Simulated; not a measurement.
# Ti2AlC (P6_3/mmc): equation of state

An exercise on one series of results from a longer session: the logs are not shown, and one member is left open.

Computed with an electronic-structure code (DFT PBE, scalar-relativistic, plane waves, PAW, unless a step's input says otherwise).

## Starting point

The structure is hexagonal, space group P6_3/mmc (No. 194). Conventional cell: a = 3.066 Å, b = 3.066 Å, c = 13.746 Å, α = 90.00°, β = 90.00°, γ = 120.00°. Ti (site symmetry 3m) has 3 C at 2.11 Å as nearest neighbours. Al (site symmetry -6m2) is surrounded by 6 Ti at 2.90 Å and 6 Al at 3.07 Å. C (site symmetry -3m) is surrounded by 6 Ti at 2.11 Å.

Structure file:

```xyz
8
Lattice="3.0664 0.0000 0.0000 -1.5332 2.6556 0.0000 0.0000 0.0000 13.7462" Properties=species:S:1:pos:R:3 pbc="T T T"
Ti    0.0000    1.7704    1.1436
Ti    1.5332    0.8852    8.0167
Ti    1.5332    0.8852   12.6025
Ti    0.0000    1.7704    5.7294
Al    0.0000    1.7704   10.3096
Al    1.5332    0.8852    3.4365
C     0.0000    0.0000    0.0000
C     0.0000    0.0000    6.8731
```

This cell comes from an earlier session at PBE: 13.992 Å³/atom at 0.02 GPa, on a 12×12×4 mesh.

Volume factors to run: 0.980, 1.020, 0.960, 1.040.

The first run:

File input.yaml:

```yaml
crystal:
  lattice:
    - [3.0457986835, 0.0, 0.0]
    - [-1.5228993417, 2.6377390347, 0.0]
    - [0.0, 0.0, 13.6539131461]
  atoms:
    - { symbol: Ti, position: [0.3333333333, 0.6666666667, 0.0831969854] }
    - { symbol: Ti, position: [0.6666666667, 0.3333333333, 0.5831969854] }
    - { symbol: Ti, position: [0.6666666667, 0.3333333333, 0.9168030146] }
    - { symbol: Ti, position: [0.3333333333, 0.6666666667, 0.4168030146] }
    - { symbol: Al, position: [0.3333333333, 0.6666666667, 0.75] }
    - { symbol: Al, position: [0.6666666667, 0.3333333333, 0.25] }
    - { symbol: C, position: [0.0, 0.0, 0.0] }
    - { symbol: C, position: [0.0, 0.0, 0.5] }
basis:
  ecutwfc: 420
  ecutrho_ratio: 4
kpoints:
  mp_grid: { grid: [12, 12, 4] }
hamiltonian:
  xc: pbe
scf:
  occupations: { method: gaussian, width: 0.05 }
output:
  forces: true
  stress: true
  eigenvalues: true
relax:
  f_tol: 0.01
  max_steps: 40
  cell: { stress_tol: 0.1, fix: [volume] }
```

The run is started by

```sh
$ dft run input.yaml --threads 2 --pin off --max-ram 5120MiB --backend cpu --events-out ev --progress --plain --runs-dir out
```

Steps of the session up to this table: Volume × 0.980; At 1.020 of the relaxed volume; At 0.960 of the relaxed volume; Scaling the volume by 1.040.

One table of the session follows, with a row left open; its other results are not shown here.

It belongs to the step «Energy and pressure against volume». 

```
volume (Å³/atom)  energy (meV/atom)  pressure (GPa)
          13.432              10.38            6.12
          13.712               2.53            2.91
          13.992               0.00            0.02
          14.272                  ?               ?
          14.551               8.86           -4.93
```

Estimate the missing values for volume (Å³/atom) = 14.272.

Worked estimate for «energy (meV/atom)». A straight line through the neighbours (13.992, 0.00) and (14.551, 8.86) gives 0.00 + (8.86 − 0.00) × (14.272 − 13.992) / (14.551 − 13.992) = 4.44; a parabola fitted to 3 rows on both sides gives 2.12.

**Answer.** energy (meV/atom): 2.27; pressure (GPa): -2.59. In «energy (meV/atom)» the line misses by +2.17 and the parabola by -0.15.

Wall time of the runs with 8 atoms in the input, where recorded: PBE fixed-volume relaxation (4 runs), 20 to 24 s each; PBE single point, 45 s. They ran on 2 threads of Intel Xeon 6975P-C (Granite Rapids). Each time covers all that its run computed. The hosts were shared with other jobs. The program was a development build.
